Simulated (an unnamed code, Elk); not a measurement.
**Sc: a sweep of one setting**

```
CELL_PARAMETERS angstrom
0.00000 2.27050 2.27050
2.27050 0.00000 2.27050
2.27050 2.27050 0.00000
ATOMIC_POSITIONS crystal
Sc 0.00000 0.00000 0.00000
```

The cell is COD entry 9008483, as deposited and not checked against the literature; nothing was relaxed.

Spin polarisation is left out, and whether a magnetic state lies lower isn't shown here.

Sphere radii of the base run: Sc 2.40 bohr.

Computed with DFT, PBE, all-electron APW+lo, Dirac cores, scalar-relativistic bands in Elk 11.2.3 with local patches.

The runs use a Γ-centred 11×11×11 k mesh, Fermi–Dirac smearing of 0.0816 eV, R·Kmax = 8 on the mean sphere radius, lmax = 10, no spin polarisation; the unnamed code's LAPW agrees with Elk's plain run of this crystal in finding no gap (where the two part, Elk's levels and gaps are left out). One setting is then changed at a time.

```tsv
smearing	free energy less the base's (meV/atom)	Sc 1s below the Fermi level (eV)	charge in the sphere of Sc (e)	loops	basis size at Γ
Fermi–Dirac 0.0816 eV (base)	0.0	4390.76	19.141	15	131
Gaussian 0.0816 eV	17.5	4390.76	19.141	15	131
Fermi–Dirac 0.136 eV	-35.2	4390.76	19.140	15	131
Fermi–Dirac 0.272 eV	-190	4390.72	19.144	15	131
Fermi–Dirac 0.00544 eV	21.7	4390.76	19.139	15	131
```

Wall-clock: unnamed code, 7.6 s, on one thread of Arm Neoverse V1 (where recorded). Time covers all that its run computed. The unnamed code was a development build.
